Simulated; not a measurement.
# Cu2O: a point defect seen from the nuclei (P on an O site), part 2 of 3

Aim: the field gradients and hyperfine parameters at and around a point defect: P on an O site in Cu2O, cell charge 0. The cell is a supercell built from a COD entry (the entry's cell lengths or inner coordinates differ somewhat from later room-temperature determinations). Planned: a single point, then a relaxation, then r2SCAN.

DFT, PBE, plane-wave PAW, default files, scalar-relativistic, as far as a step names no other. The steps go on from the part before.

### Step 3. Ions relaxed

The COD entry's cell or inner coordinates are ideal or old and differ from later refinements, so a difference from it is no clean test against experiment.

input.yaml, as its differences from that of step 2:

```diff
@@ -46 +46,4 @@
     contact_densities: true
+relax:
+  f_tol: 0.03
+  max_steps: 40
```

Launch:

```console
dft run input.yaml --threads 4 --pin off --max-ram 8192MiB --backend cpu --events-out ev --progress --plain --runs-dir out
```

What it wrote:

```text
Warning: output.stress: scf.convergence.dr2_threshold = 1e-7 eV (the SCF's general default) is looser than the 2.4e-9 eV advised for a printed stress (1e-10 eV for each atom of the cell: 24). What an SCF threshold leaves in a stress goes as its square root, and in the free energy as the threshold itself, and one threshold admits the most on a small cell: of the crystals measured, under no hybrid functional and no lock of the moments, on runs that ended without the residual-converged pass, on stresses that held no estimate of that error, the worst erred by over 100 MPa in a component at 1e-7 eV an atom and by under 5 at 1e-10. Every solve of this run answers to scf.convergence.dr2_threshold, and the tensor of one is reported: a single SCF on the reported geometry and on this run's grids (its basis.xc_grid and basis.ecutrho_ratio typed), with scf.convergence.dr2_threshold at 2.4e-9 eV or tighter, prints it and tightens no other solve. Else set scf.convergence.dr2_threshold to 2.4e-9 eV or tighter. The threshold is an SCF's pass mark: one that does not reach it within its budget of iterations ends unconverged, or closes short of it on a stop that the run arms, and scf.convergence.dr2_threshold's page says what that costs each kind of run
Warning: RAYON_NUM_THREADS=4 ignored (pool sized by the plan → 4); use --threads N
[... 10 set-up lines as earlier in the session ...]
Crystal: 24 atoms, lattice volume = 309.235 Å³
Basis set: ecut = 420 eV, 6051 PW (Γ), exchange–correlation on 100×100×100 points (8 copies of the dense FFT grid, shifted against one another)
Bands: 212, of which v1, the nominal top of the filled ones, is band 176 counted from 1 (175 counted from 0)
[... 2 set-up lines as earlier in the session ...]
Magnetic group: BNS 217.78 (UNI 1580), of the structure as read, at distance tolerance 6.8e-5 Å
k-points: 4 of 27 (time reversal used)
[... 8 set-up lines as earlier in the session ...]
Starting moments: Σ|m| = 1 μB on 1 of 24 sites
[... 2 set-up lines as earlier in the session ...]
SCF iter   1: F=—  HF=-110724.801980 eV  |F-HF|=—  |Δ(HF+E_count)|=         —  Δρ=5.42e-2 (↑5.07e-2 ↓5.42e-2)  dr2=4.39e1  dr2_m=1.09e-1  M=0.021 μB ∫|m|=0.270 μB  β_m=0.30  ethr=3.10e-3  ⟨swp⟩=5.2  Hψ=6228  notcnv=0  defer=32
preconditioner: auto → Resta (q_TF=auto, 2.787 Å⁻¹)  ε∞=11.5  [insulator: Δε(μ)=0.075 eV  Ē_g=9.720 eV  σ=0.010 eV  W_gap=0.85  n_scr=134 (ndim 8)  ℏωp=31.5 eV  f_vac=0.001  D(μ)=10.08/eV (n_scr^D=78)  ε∞_Penn≈11.5]
spin=Collinear: Resta preconditioning applied to the charge; magnetization (m = ρ↑ − ρ↓) channel mixes plain (no charge-response kernel on spin).
SCF iter   2: F=—  HF=-110720.190200 eV  |F-HF|=—  |Δ(HF+E_count)|=    4.61e0  Δρ=2.64e-2 (↑2.20e-2 ↓2.64e-2)  dr2=1.49e1  dr2_m=5.15e-2  M=0.028 μB ∫|m|=0.164 μB  β_m=0.30  ethr=3.10e-3  ⟨swp⟩=2.0  Hψ=2424  notcnv=0  defer=232
SCF iter   3: F=—  HF=-110717.918404 eV  |F-HF|=—  |Δ(HF+E_count)|=    2.27e0  Δρ=1.56e-2 (↑1.31e-2 ↓1.56e-2)  dr2=4.32e0  dr2_m=2.60e-2  M=0.057 μB ∫|m|=0.129 μB  β_m=0.30  ethr=3.10e-3  ⟨swp⟩=2.4  Hψ=2277  notcnv=0  defer=232
SCF iter   4: F=—  HF=-110717.275708 eV  |F-HF|=—  |Δ(HF+E_count)|=   6.43e-1  Δρ=7.32e-3 (↑6.93e-3 ↓7.32e-3)  dr2=6.18e-1  dr2_m=1.41e-2  M=0.083 μB ∫|m|=0.115 μB  β_m=0.30  ethr=1.23e-3  ⟨swp⟩=2.2  Hψ=2028  notcnv=0  defer=224
SCF iter   5: F=—  HF=-110717.119774 eV  |F-HF|=—  |Δ(HF+E_count)|=   1.56e-1  Δρ=3.69e-3 (↑3.69e-3 ↓2.62e-3)  dr2=1.18e-1  dr2_m=8.03e-3  M=0.079 μB ∫|m|=0.097 μB  β_m=0.30  ethr=1.76e-4  ⟨swp⟩=2.4  Hψ=2435  notcnv=0  defer=224
SCF iter   6: F=—  HF=-110717.117435 eV  |F-HF|=—  |Δ(HF+E_count)|=   2.34e-3  Δρ=3.16e-3 (↑3.16e-3 ↓2.45e-3)  dr2=6.76e-2  dr2_m=4.62e-3  M=0.070 μB ∫|m|=0.082 μB  β_m=0.30  ethr=3.36e-5  ⟨swp⟩=2.4  Hψ=2821  notcnv=0  defer=224
SCF iter   7: F=—  HF=-110717.128815 eV  |F-HF|=—  |Δ(HF+E_count)|=   1.14e-2  Δρ=1.97e-3 (↑1.97e-3 ↓1.55e-3)  dr2=2.11e-2  dr2_m=2.62e-3  M=0.061 μB ∫|m|=0.068 μB  β_m=0.30  ethr=1.93e-5  ⟨swp⟩=3.0  Hψ=2419  notcnv=0  defer=224
Mixer restart at iter 7: flushing history
spin-set hold released at iteration 7 (site moments contracting): the magnetisation degrees of freedom join the quasi-Newton model from the next iteration; the mixer history was flushed
SCF iter   8: F=—  HF=-110717.126507 eV  |F-HF|=—  |Δ(HF+E_count)|=   2.31e-3  Δρ=1.23e-3 (↑1.23e-3 ↓9.19e-4)  dr2=6.28e-3  dr2_m=1.53e-3  M=0.052 μB ∫|m|=0.058 μB  β_m=0.53  ethr=6.01e-6  ⟨swp⟩=2.0  Hψ=2023  notcnv=0  defer=224
SCF iter   9: F=—  HF=-110717.126513 eV  |F-HF|=—  |Δ(HF+E_count)|=   6.48e-6  Δρ=8.45e-4 (↑7.84e-4 ↓8.45e-4)  dr2=5.40e-3  dr2_m=2.10e-4  M=0.029 μB ∫|m|=0.033 μB  β_m=0.44  ethr=1.79e-6  ⟨swp⟩=2.4  Hψ=2383  notcnv=0  defer=224
SCF iter  10: F=—  HF=-110717.125732 eV  |F-HF|=—  |Δ(HF+E_count)|=   7.81e-4  Δρ=3.96e-4 (↑3.96e-4 ↓2.90e-4)  dr2=7.56e-4  dr2_m=6.83e-5  M=0.020 μB ∫|m|=0.025 μB  β_m=0.72  ethr=1.54e-6  ⟨swp⟩=2.0  Hψ=2363  notcnv=0  defer=224
SCF iter  11: F=—  HF=-110717.126418 eV  |F-HF|=—  |Δ(HF+E_count)|=   6.86e-4  Δρ=4.96e-4 (↑4.96e-4 ↓4.64e-4)  dr2=1.58e-3  dr2_m=1.26e-5  M=0.010 μB ∫|m|=0.013 μB  β_m=0.72  ethr=2.15e-7  ⟨swp⟩=2.1  Hψ=3002  notcnv=0  defer=224
SCF iter  12: F=—  HF=-110717.126082 eV  |F-HF|=—  |Δ(HF+E_count)|=   3.37e-4  Δρ=8.08e-5 (↑7.68e-5 ↓8.08e-5)  dr2=5.29e-5  dr2_m=2.45e-6  M=0.005 μB ∫|m|=0.007 μB  β_m=0.86  ethr=2.15e-7  ⟨swp⟩=2.0  Hψ=2938  notcnv=0  defer=224
SCF iter  13: F=—  HF=-110717.126086 eV  |F-HF|=—  |Δ(HF+E_count)|=   4.59e-6  Δρ=4.36e-5 (↑3.90e-5 ↓4.36e-5)  dr2=1.52e-5  dr2_m=6.85e-7  M=0.002 μB ∫|m|=0.003 μB  β_m=0.91  ethr=6.41e-9  ⟨swp⟩=4.0  Hψ=4877  notcnv=0
SCF iter  14: F=—  HF=-110717.126086 eV  |F-HF|=—  |Δ(HF+E_count)|=   2.81e-7  Δρ=2.42e-5 (↑1.97e-5 ↓2.42e-5)  dr2=4.59e-6  dr2_m=2.09e-7  M=0.001 μB ∫|m|=0.001 μB  β_m=0.82  ethr=4.32e-9  ⟨swp⟩=3.0  Hψ=4018  notcnv=0
SCF iter  15: F=-110717.126085 eV  HF=-110717.126085 eV  |F-HF|=7.72e-7  |Δ(HF+E_count)|=   5.33e-7  Δρ=1.04e-5 (↑9.31e-6 ↓1.04e-5)  dr2=8.06e-7  dr2_m=2.55e-8  M=0.000 μB ∫|m|=0.000 μB  ethr=1.31e-9  ⟨swp⟩=3.0  Hψ=3328  notcnv=0
WARN: the starting moments were not kept: the SCF closed with an absolute magnetisation of 2.7e-4 μB, where they sum to 1 μB in size (1 site). That is at most 0.1 of that sum. Measured as dr2_m measures the in/out step, that magnetisation stands 4.3e-9 eV from none, at or under the dr2_threshold of 2.3e-5 eV: it is no larger than a step whose dr2_m would equal this threshold. The system may hold no moment; this SCF shows only that its start led to no more than that. To try another start: raise the starting moments (crystal.atoms[].spin, magnetization.per_species, magnetization.initial_magnetization, or on a non-collinear deck that types none of these the spinor_matrix: blocks that start its atoms; where the total moment is fixed, keep their sum and leave initial_magnetization as it is; typed ones take the place of any that the run laid by itself, positive ones on a crystal's lanthanoids without a Hubbard term where scf.initial_density.shell_occupations: [] is typed) or, if the notice of its spin-set hold's release reads "site moments contracting" or "site moments show no strong build", lengthen the hold (scf.mixing.spin_hold: { on: { confirm: 4 } }). Each may lead to a state that holds a moment. A second SCF, from the converged charge density, with the starting moments and any scf.initial_density.shell_occupations laid on it anew, would have followed, and was not run: the deck does not ask for one (magnetization.retry_lost_moments is false, the default). To let it run, set magnetization.retry_lost_moments: true and run the deck again, where that key's refused combinations let it; where memory then withholds it, that run's warning says so.
SCF 1 converged in 15 iterations: F = -110717.126085 eV  dr2 = 8.06e-7
relax step   1: F+E_penalty+E_count = -110717.12608465 eV  Δ(F+E_penalty+E_count) = +0.000e0 eV  max|allowed force component| = 3.313e0 eV/Å  Δτ_max = 0.0000 Å  (15 SCF iters, dr2 threshold 2.25e-5 eV, accepted)
[... 16 lines left out ...]
relax step   2: F+E_penalty+E_count = -110719.31127321 eV  Δ(F+E_penalty+E_count) = -2.185e0 eV  max|allowed force component| = 1.073e0 eV/Å  Δτ_max = 0.1317 Å  (8 SCF iters, dr2 threshold 1.00e-4 eV, accepted)
[... 14 lines left out ...]
relax step   3: F+E_penalty+E_count = -110719.81237188 eV  Δ(F+E_penalty+E_count) = -5.011e-1 eV  max|allowed force component| = 1.630e-1 eV/Å  Δτ_max = 0.1446 Å  (9 SCF iters, dr2 threshold 7.19e-5 eV, accepted)
[... 11 lines left out ...]
relax step   4: F+E_penalty+E_count = -110719.82622631 eV  Δ(F+E_penalty+E_count) = -1.385e-2 eV  max|allowed force component| = 5.693e-2 eV/Å  Δτ_max = 0.0224 Å  (7 SCF iters, dr2 threshold 1.66e-6 eV, accepted)
[... 13 lines left out ...]
relax step   5: F+E_penalty+E_count = -110719.83027033 eV  Δ(F+E_penalty+E_count) = -4.044e-3 eV  max|allowed force component| = 1.739e-2 eV/Å  Δτ_max = 0.0130 Å  (9 SCF iters, accepted)
NSCF: frozen V_eff on 4 k-points
the band table was solved once a step of the walk had ended and its energy, with any forces and stress, was formed, with the checks that follow a solve (6293 applications of the Hamiltonian). They found nothing against the state; the energy, forces and stress were not computed again (output.eigenvalues in the input reference)
SCF converged after 9 iterations
Magnetization: -0.0000 μB (175.5000 up, 175.5000 down)
Absolute magnetization: 0.0000 μB (∫|ρ↑−ρ↓|, with the PAW one-centre terms)
Spin contamination: 0.0000 ħ² per cell (⟨S²⟩ above its minimum at these occupations)
Per-site moments (μB) at R_I (Å): [(-2.680345486714542e-8, 0.7572362727483068), (5.2881820538591503e-8, 0.7451307596633698), (5.288182040518098e-8, 0.7451307596633698), (5.28818204061375e-8, 0.7451307596633698), (5.28818202491257e-8, 0.7451307596633698), (5.28818203728503e-8, 0.7451307596633695), (5.28818203559998e-8, 0.7451307596633695), (-2.680345469455828e-8, 0.7572362727483068), (5.288182033762409e-8, 0.7451307596633698), (-2.6803454409884303e-8, 0.7572362727483068), (5.288182020752131e-8, 0.7451307596633695), (5.288182061093582e-8, 0.7451307596633695), (5.2881820354870845e-8, 0.7451307596633698), (5.2881820041584373e-8, 0.7451307596633695), (-2.6803454686098806e-8, 0.7572362727483068), (5.2881820530742056e-8, 0.7451307596633695), (-1.1542759444222076e-7, 0.8632082531625853), (7.308136006945036e-8, 0.7467358997660265), (7.308135986805455e-8, 0.7467358997660266), (7.308136014163394e-8, 0.7467358997660266), (6.516426729606724e-8, 0.7451307596633698), (6.516426733230236e-8, 0.7451307596633695), (6.516426753059967e-8, 0.7451307596633695), (6.51642674855052e-8, 0.7451307596633695)]
Free energy (F): -110719.830270 eV
Harris-Foulkes:  -110719.830270 eV  (|F-HF|=1.59e-9)
Internal energy: -110719.825820 eV  (E = F + TS)
E sigma→0 (E₀):  -110719.828045 eV
Entropy (-TS):   -0.004450 eV (-0.185 meV/atom)
Fermi energy:    11.352485 eV
--- Per-component energies (eV) ---
[... 14 lines left out ...]
--- Forces (eV/Å), atoms counted from 1 ---
  atom   1  Cu    -0.01739295    -0.01739295    -0.01739295
  atom   2  Cu    -0.00044710    -0.00044710     0.01066844
  atom   3  Cu    -0.00044710     0.01066844    -0.00044710
  atom   4  Cu     0.01066844    -0.00044710    -0.00044710
  atom   5  Cu     0.01066844     0.00044710     0.00044710
  atom   6  Cu    -0.00044710    -0.01066844     0.00044710
[... 18 lines left out ...]
  max |Σ_I F_I| component: 6.94e-18 eV/Å
--- Stress (GPa, compression-positive) ---
       10.388045      -0.000000      -0.000000
       -0.000000      10.388045      -0.000000
       -0.000000       0.000000      10.388045
  P = ⅓ Tr σ = 10.3880 GPa (103.880 kbar)
--- PAW observables at the nuclei: V_zz in 10²¹ V/m², potentials from the cell's mean, atoms counted from 1 ---
  atom   1  Cu V_zz =    -8.280624   η = 0.0000   by run symmetry: allowed   C_q = +44.0494 MHz
            electrostatic potential = -3756.935371 V   contact ρ = 147566.576824 e/Å³   contact ρ_s (e/Å³): all electrons -0.000003, valence -0.000003
  atom   2  Cu V_zz =    -6.285454   η = 0.2956   by run symmetry: allowed   C_q = +33.4359 MHz
            electrostatic potential = -3757.005751 V   contact ρ = 147558.384045 e/Å³   contact ρ_s (e/Å³): all electrons -0.000002, valence -0.000002
  atom   3  Cu V_zz =    -6.285454   η = 0.2956   by run symmetry: allowed   C_q = +33.4359 MHz
            electrostatic potential = -3757.005751 V   contact ρ = 147558.384045 e/Å³   contact ρ_s (e/Å³): all electrons -0.000002, valence -0.000002
  atom   4  Cu V_zz =    -6.285454   η = 0.2956   by run symmetry: allowed   C_q = +33.4359 MHz
            electrostatic potential = -3757.005751 V   contact ρ = 147558.384045 e/Å³   contact ρ_s (e/Å³): all electrons -0.000002, valence -0.000002
  atom   5  Cu V_zz =    -6.285454   η = 0.2956   by run symmetry: allowed   C_q = +33.4359 MHz
            electrostatic potential = -3757.005751 V   contact ρ = 147558.384045 e/Å³   contact ρ_s (e/Å³): all electrons -0.000002, valence -0.000002
  atom   6  Cu V_zz =    -6.285454   η = 0.2956   by run symmetry: allowed   C_q = +33.4359 MHz
            electrostatic potential = -3757.005751 V   contact ρ = 147558.384045 e/Å³   contact ρ_s (e/Å³): all electrons -0.000002, valence -0.000002
  atom   7  Cu V_zz =    -6.285454   η = 0.2956   by run symmetry: allowed   C_q = +33.4359 MHz
            electrostatic potential = -3757.005751 V   contact ρ = 147558.384045 e/Å³   contact ρ_s (e/Å³): all electrons -0.000002, valence -0.000002
  atom   8  Cu V_zz =    -8.280624   η = 0.0000   by run symmetry: allowed   C_q = +44.0494 MHz
            electrostatic potential = -3756.935371 V   contact ρ = 147566.576824 e/Å³   contact ρ_s (e/Å³): all electrons -0.000003, valence -0.000003
  atom   9  Cu V_zz =    -6.285454   η = 0.2956   by run symmetry: allowed   C_q = +33.4359 MHz
            electrostatic potential = -3757.005751 V   contact ρ = 147558.384045 e/Å³   contact ρ_s (e/Å³): all electrons -0.000002, valence -0.000002
  atom  10  Cu V_zz =    -8.280624   η = 0.0000   by run symmetry: allowed   C_q = +44.0494 MHz
            electrostatic potential = -3756.935371 V   contact ρ = 147566.576824 e/Å³   contact ρ_s (e/Å³): all electrons -0.000003, valence -0.000003
  atom  11  Cu V_zz =    -6.285454   η = 0.2956   by run symmetry: allowed   C_q = +33.4359 MHz
            electrostatic potential = -3757.005751 V   contact ρ = 147558.384045 e/Å³   contact ρ_s (e/Å³): all electrons -0.000002, valence -0.000002
  atom  12  Cu V_zz =    -6.285454   η = 0.2956   by run symmetry: allowed   C_q = +33.4359 MHz
            electrostatic potential = -3757.005751 V   contact ρ = 147558.384045 e/Å³   contact ρ_s (e/Å³): all electrons -0.000002, valence -0.000002
  atom  13  Cu V_zz =    -6.285454   η = 0.2956   by run symmetry: allowed   C_q = +33.4359 MHz
            electrostatic potential = -3757.005751 V   contact ρ = 147558.384045 e/Å³   contact ρ_s (e/Å³): all electrons -0.000002, valence -0.000002
  atom  14  Cu V_zz =    -6.285454   η = 0.2956   by run symmetry: allowed   C_q = +33.4359 MHz
            electrostatic potential = -3757.005751 V   contact ρ = 147558.384045 e/Å³   contact ρ_s (e/Å³): all electrons -0.000002, valence -0.000002
  atom  15  Cu V_zz =    -8.280624   η = 0.0000   by run symmetry: allowed   C_q = +44.0494 MHz
            electrostatic potential = -3756.935371 V   contact ρ = 147566.576824 e/Å³   contact ρ_s (e/Å³): all electrons -0.000003, valence -0.000003
  atom  16  Cu V_zz =    -6.285454   η = 0.2956   by run symmetry: allowed   C_q = +33.4359 MHz
            electrostatic potential = -3757.005751 V   contact ρ = 147558.384045 e/Å³   contact ρ_s (e/Å³): all electrons -0.000002, valence -0.000002
  atom  17  P  V_zz =    -0.000000   η = 0.0000   by run symmetry: forbidden
            electrostatic potential = -1497.755465 V   contact ρ = 16018.471101 e/Å³   contact ρ_s (e/Å³): all electrons -0.000000, valence -0.000000
  atom  18  O  V_zz =    +1.367284   η = 0.0000   by run symmetry: allowed   C_q = -0.8457 MHz
            electrostatic potential = -623.547676 V   contact ρ = 2155.383436 e/Å³   contact ρ_s (e/Å³): all electrons +0.000001, valence +0.000001
  atom  19  O  V_zz =    +1.367284   η = 0.0000   by run symmetry: allowed   C_q = -0.8457 MHz
            electrostatic potential = -623.547676 V   contact ρ = 2155.383436 e/Å³   contact ρ_s (e/Å³): all electrons +0.000001, valence +0.000001
  atom  20  O  V_zz =    +1.367284   η = 0.0000   by run symmetry: allowed   C_q = -0.8457 MHz
            electrostatic potential = -623.547676 V   contact ρ = 2155.383436 e/Å³   contact ρ_s (e/Å³): all electrons +0.000001, valence +0.000001
  atom  21  O  V_zz =    -2.988401   η = 0.0000   by run symmetry: allowed   C_q = +1.8484 MHz
            electrostatic potential = -623.777677 V   contact ρ = 2155.563162 e/Å³   contact ρ_s (e/Å³): all electrons +0.000001, valence +0.000001
  atom  22  O  V_zz =    -2.988401   η = 0.0000   by run symmetry: allowed   C_q = +1.8484 MHz
            electrostatic potential = -623.777677 V   contact ρ = 2155.563162 e/Å³   contact ρ_s (e/Å³): all electrons +0.000001, valence +0.000001
  atom  23  O  V_zz =    -2.988401   η = 0.0000   by run symmetry: allowed   C_q = +1.8484 MHz
            electrostatic potential = -623.777677 V   contact ρ = 2155.563162 e/Å³   contact ρ_s (e/Å³): all electrons +0.000001, valence +0.000001
  atom  24  O  V_zz =    -2.988401   η = 0.0000   by run symmetry: allowed   C_q = +1.8484 MHz
            electrostatic potential = -623.777677 V   contact ρ = 2155.563162 e/Å³   contact ρ_s (e/Å³): all electrons +0.000001, valence +0.000001
--- Band table (eV; the first three rows and the last of 8) ---
  k-point 0 ↑: bands = ["-100.9081", "-100.9081", "-100.9081", "-100.9080", "-100.8287", "-100.8282", "-100.8282", "-100.8280", "-100.8280", "-100.8280", "-100.8275", "-100.8275", "-100.8275", "-100.8275", "-100.8275", "-100.8275", "-58.4927", "-58.4921", "-58.4921", "-58.4921", "-58.4214", "-58.4158", "-58.4158", "-58.4119", "-58.4119", "-58.4119", "-58.4060", "-58.4060", "-58.4060", "-58.4038", "-58.4038", "-58.4038", "-58.1918", "-58.1918", "-58.1915", "-58.1915", "-58.1915", "-58.1912", "-58.1912", "-58.1912", "-58.1424", "-58.1424", "-58.1412", "-58.1412", "-58.1412", "-58.1403", "-58.1403", "-58.1403", "-58.1388", "-58.1388", "-58.1388", "-58.1376", "-58.1148", "-58.1134", "-58.1134", "-58.1134", "-58.1132", "-58.1132", "-58.1103", "-58.1103", "-58.1103", "-58.1099", "-58.1099", "-58.1099", "-9.1206", "-8.8083", "-8.8083", "-8.6560", "-8.6560", "-8.6560", "-8.3863", "0.7567", "3.5357", "3.5357", "3.5357", "3.7135", "3.7135", "3.7135", "4.0936", "4.0936", "4.0936", "4.7965", "4.7965", "4.9538", "5.0094", "5.0094", "5.0094", "5.4749", "5.4749", "5.4749", "5.9226", "5.9226", "5.9226", "6.5475", "7.5743", "7.5743", "7.5743", "8.1145", "8.1145", "8.2513", "8.2513", "8.2513", "8.2965", "8.2965", "8.2965", "8.3097", "8.3097", "8.3097", "8.4087", "8.4087", "8.4837", "8.4837", "8.4837", "8.5863", "8.8151", "8.8151", "8.8151", "8.9479", "8.9479", "8.9668", "8.9668", "8.9668", "8.9756", "8.9756", "8.9756", "9.0432", "9.0432", "9.0432", "9.0545", "9.0545", "9.0545", "9.1134", "9.1810", "9.1810", "9.2459", "9.2459", "9.2459", "9.3113", "9.3113", "9.3428", "9.3428", "9.3428", "9.3664", "9.3664", "9.3664", "9.3671", "9.3671", "9.3890", "9.4701", "9.4792", "9.4792", "9.4792", "9.6972", "9.6972", "9.6972", "9.7362", "9.7362", "9.7362", "9.8057", "9.8057", "9.8057", "10.1237", "10.1237", "10.1237", "10.2368", "10.2368", "10.2368", "10.5954", "10.5954", "10.7882", "10.9012", "10.9012", "10.9012", "11.4569", "11.4569", "11.4569", "12.2037", "12.4035", "12.4035", "13.1642", "13.1642", "13.1642", "13.4333", "13.4333", "14.8794", "15.0914", "15.0914", "15.0914", "16.5248", "16.5248", "16.5248", "17.5333", "17.5333", "17.5333", "18.1606", "18.1606", "18.1606", "19.4480", "19.4480", "19.4480", "19.5988", "19.5988", "19.5988", "20.2634", "20.2634", "20.2634", "20.6716", "20.6716", "20.6716", "21.3693", "21.4459", "21.4459"]
[... 3 lines left out ...]
--- Relaxed structure (5 steps of the walk, 5 accepted, 0 SCFs on fresh bases) ---
  F+E_penalty+E_count = -110719.83027033 eV   max|allowed force component| = 1.739e-2 eV/Å
  atoms:
[... 24 lines left out ...]
--- Löwdin populations: 24 sites ---
  site symbol       q [e]    m [muB]
[... 24 lines left out ...]
  spilling = 0.004538 (of n_electrons = 351.000000)
```

It took 62 s on 4 threads of Intel Xeon at 2.80GHz (Skylake/Cascade Lake), shared host; peak memory 2.1 GiB.

The steps of the relaxation:

| step | energy change (eV) | largest force component (eV/Å) |
| --- | --- | --- |
| 1 | 0.0000 | 3.313 |
| 2 | -2.1852 | 1.073 |
| 3 | -2.6863 | 0.163 |
| 4 | -2.7001 | 0.057 |
| 5 | -2.7042 | 0.017 |

Atom 1 and its like (Cu) moved farthest, 0.248 Å; the mean move was 0.145 Å.

At the end: no gap over 0.1 eV on the mesh, largest force 0.030 eV/Å, pressure 10.4 GPa.

What changed since step 2 (V_zz in 10²¹ V/m²):

```csv
site,atoms,"V_zz, PBE","V_zz, PBE relaxed","η, PBE","η, PBE relaxed"
P,17,0.00,0.00,–,–
Cu1,"1, 8, 10, …",-9.59,-8.28,0.00,0.00
Cu2,"2, 3, 4, …",-5.48,-6.29,0.29,0.30
O21,"21, 22, 23, …",-2.97,-2.99,0.00,0.00
O18,"18, 19, 20",-0.41,1.37,0.00,0.00
```

Like atoms gathered into sites:

| site | atoms | distance from the defect (Å) | V_zz (10²¹ V/m²) | η | C_Q (MHz) |
| --- | --- | --- | --- | --- | --- |
| P | 17 | 0.00 | 0.00 | – | – |
| Cu1 | 1, 8, 10, 15 | 2.09 | -8.28 | 0.00 | 44.0 (⁶³Cu) |
| Cu2 | 2, 3, 4, 5, … | 3.42 | -6.29 | 0.30 | 33.4 (⁶³Cu) |
| O21 | 21, 22, 23, 24 | 3.45 | -2.99 | 0.00 | 1.85 (¹⁷O) |
| O18 | 18, 19, 20 | 4.26 | 1.37 | 0.00 | -0.846 (¹⁷O) |

Direction of the V_zz axis (Cartesian unit vector):

| site | atom | x | y | z |
| --- | --- | --- | --- | --- |
| Cu1 | 1 | 0.58 | 0.58 | 0.58 |
| Cu2 | 2 | 0.53 | 0.53 | 0.66 |
| O18 | 18 | 0.00 | 0.00 | 1.00 |
| O21 | 21 | 0.58 | 0.58 | 0.58 |

The sizes of the gradients above 0.15 moved by 14 % in the median, over a factor of two at the site that moves most (small gradients counted from 0.15; O18, -0.41 to 1.37), with a change of sign at O18.

(Part 2 of 3 ends here.)
